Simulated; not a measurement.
**Mo₂N under pressure**

These are results of DFT PBE, scalar-relativistic, plane waves, PAW, not measurements. Cutoff 420 eV, 12×12×12 k-points (Γ-centred), Fermi-Dirac smearing of 0.15 eV. No spin polarisation. Phonons by linear response, acoustic sum rule imposed.

The cell, relaxed at this level:
```cif
data_structure
_symmetry_space_group_name_H-M 'I4_1/amd:1'
_symmetry_Int_Tables_number 141
_cell_length_a 4.2545
_cell_length_b 4.2545
_cell_length_c 8.0351
_cell_angle_alpha 90.000
_cell_angle_beta 90.000
_cell_angle_gamma 90.000
_cell_volume 145.44
loop_
_atom_site_label
_atom_site_type_symbol
_atom_site_symmetry_multiplicity
_atom_site_Wyckoff_symbol
_atom_site_fract_x
_atom_site_fract_y
_atom_site_fract_z
_atom_site_occupancy
Mo1 Mo 8 e 0.00000 0.00000 0.26086 1
N1 N 4 a 0.00000 0.00000 0.00000 1
```

In a metal, frequencies and elastic constants depend on the k mesh and the smearing, soft modes and shear constants most.

Question: The cell is relaxed again at 2 and 6 GPa. How do volume, gap and optical modes at Γ (cm⁻¹, counted from the lowest optical one; a degenerate one stands once) change?

Answer:
```tsv
	0 GPa	2 GPa	6 GPa
V/V0	1.000	0.993	0.980
gap (eV)	0.00	0.00	0.00
mode 1	43i	25i	42
mode 2	110	114	122
mode 4	164	167	171
mode 6	172	173	175
mode 8	205	208	215
mode 9	213	216	221
mode 10	374	382	398
mode 12	396	403	416
mode 14	570	577	589
mode 15	606	613	626
```

Cost: 3 runs of about 35 core-minutes in all, on Arm Neoverse V1 (shared hosts).